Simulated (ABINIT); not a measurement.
The system is InTe.

```xyz
2
Lattice="0.0000 3.0800 3.0800 3.0800 0.0000 3.0800 3.0800 3.0800 0.0000" Properties=species:S:1:pos:R:3 pbc="T T T"
Te    3.0800    3.0800    3.0800
In    0.0000    0.0000    0.0000
```

Base run:

- Program: ABINIT 10.8.3 (patched build)
- Functional: PBE
- Potentials or basis: JTH PAW PBE v2.0
- Cutoff: 599 eV
- k mesh: 8 × 8 × 8
- Occupations: fermi-dirac, width 0.05 eV
- Spin: no spin polarisation

Its results: band gap on the k mesh none (metal or under the smearing width); pressure 2.9 GPa.

Q: The run is repeated on the same cell with these changes: functional from PBE to rPW86PBE. What comes out?

A: Band gap on the k mesh none (metal or under the smearing width); pressure 6.4 GPa.

Caveats: the PAW data sets were made with another functional, which shifts forces and pressure a little (some runs); spin-orbit coupling is left out, which moves the levels of the heavy elements (some runs).

Wall times with 2 atoms in the input: PBE single point, 26 s; rPW86PBE band structure, 90 s. They ran on one thread of Arm Neoverse V1. Launch command: `abinit run.abi > log 2>&1`. The times give a sense of scale, and aren't a controlled comparison. The hosts were shared with other jobs, which can slow a run.
